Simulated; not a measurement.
**Zr₂Ga under strain**

Computed with DFT PBEsol, scalar-relativistic, plane waves, PAW. (420 eV cutoff, 6×6×8 k-mesh, Gaussian smearing of 0.10 eV, no spin polarisation)

The relaxed crystal:

```
CELL_PARAMETERS angstrom
6.62521 0.00000 0.00000
0.00000 6.62521 0.00000
0.00000 0.00000 5.38788
ATOMIC_POSITIONS crystal
Zr 0.15326 0.65326 0.00000
Zr 0.84674 0.65326 0.50000
Zr 0.84674 0.34674 0.00000
Zr 0.15326 0.34674 0.50000
Zr 0.65326 0.15326 0.50000
Zr 0.34674 0.15326 0.00000
Zr 0.34674 0.84674 0.50000
Zr 0.65326 0.84674 0.00000
Ga 0.00000 0.00000 0.25000
Ga 0.00000 0.00000 0.75000
Ga 0.50000 0.50000 0.75000
Ga 0.50000 0.50000 0.25000
```

Deformation: all cell vectors scaled alike, the atoms relaxed, all within the symmetry that the strain leaves. Energies are extrapolated to zero smearing. On this cell's mesh the reference holds a stress of up to 0.17 GPa.

| strain (%) | ΔE (meV/atom) | a (Å) | b (Å) | c (Å) |
| --- | --- | --- | --- | --- |
| -4.5 | 144.4 | 6.327 | 6.327 | 5.145 |
| -3.0 | 61.3 | 6.426 | 6.426 | 5.226 |
| -1.5 | 14.5 | 6.526 | 6.526 | 5.307 |
| +0.0 | 0.0 | 6.625 | 6.625 | 5.388 |
| +1.5 | 14.1 | 6.725 | 6.725 | 5.469 |
| +3.0 | 53.4 | 6.824 | 6.824 | 5.550 |
| +4.5 | 114.7 | 6.923 | 6.923 | 5.630 |

Task: What stiffness (1/V) d²E/dε² at zero strain does a cubic fit over all points give?

Result: A cubic fit gives (1/V) d²E/dε² = 1041 GPa at zero strain (nine times the bulk modulus at fixed shape).

Wall times with 12 atoms in the input, where recorded: PBEsol single point, 69 s on one thread of Arm Neoverse V2; PBEsol relaxation (6 runs), 1.7 to 2.1 min each on one thread of Intel Xeon 6975P-C (Granite Rapids). Launch command: `dft run input.yaml --threads 1 --pin off --max-ram 2560MiB --backend cpu --events-out ev --progress --plain --runs-dir out`. Each time covers all that its run computed. The hosts were shared with other jobs. The program was a development build.
